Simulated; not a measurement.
A trial cell of InGaTe2, before relaxation:

```
In Ga Te
1.0
     4.04691    0.00000    0.00000
    -2.02345    3.50472    0.00000
     0.00000    0.00000    9.27571
In Ga Te
1 1 2
Direct
  0.00000 0.00000 0.50000
  0.66667 0.33333 0.00000
  0.66667 0.33333 0.23862
  0.66667 0.33333 0.76138
```

All numbers below come from an electronic-structure code, DFT PBE, scalar-relativistic, plane waves, PAW. Cutoff 420 eV, Gaussian smearing, Γ-centred meshes. Cell and atoms relax first on a coarse mesh and then on a finer one. In between, the cell is made exact in the group found at 0.06 Å. In metals the finer mesh still leaves noise of several meV/atom or more. The steps can't lower the symmetry of their start. No spin polarisation.

A guess keeps its type if space group and coordination stay and the shape of the cell changes little (axis ratios within about 15 %, angles within 6°); the volume may change.

Question: Does this structure survive the relaxation?

Answer: It keeps its type. The symmetry stays P-6m2 (No. 187). The volume per atom grows by 15.5 %, from 32.9 to 38.0 Å³. The shortest distance goes from 2.21 Å (Ga–Te) to 2.69 Å (Ga–Te). The ratio c/a of the conventional cell changes by a factor of 0.89. Counting neighbours within 15 % of an atom's shortest distance, the start has Ga 2, In 6, Te 1 and the end Ga 2, In 6, Te 1.

The zero of energy is the elements' standard structures at the same level; no fitted shifts are applied.

Question: At what energy does it end?

Answer: +0.09 eV/atom. The separate elements lie lower, so it is unstable against them.

The last run used a 12×12×6 mesh (in the run's order of axes) for its 4-atom cell and Gaussian smearing of 0.10 eV. Spin–orbit coupling, which can matter for Te, is left out. The reference form of Te is held partly by dispersion forces, which this level lacks. Symmetry constrained the relaxation, so the result can be a saddle point. Another cell of InGaTe2 relaxed alike, in I4/mcm (a Materials Project cell), lies 0.39 eV/atom lower, so this cell isn't the stable form at this level.

Wall times, where recorded: PBE single point (4 atoms), 4 s; PBE cell relaxation (3 runs, 4 to 8 atoms), 38 s to 3.1 min each. They ran on one thread of Intel Xeon 6975P-C (Granite Rapids). Launch command: `dft run input.yaml --threads 1 --pin off --max-ram 2560MiB --backend cpu --events-out ev --progress --plain --runs-dir out`. The times give a sense of scale, and aren't a controlled comparison. The hosts were shared with other jobs. The program was a development build.
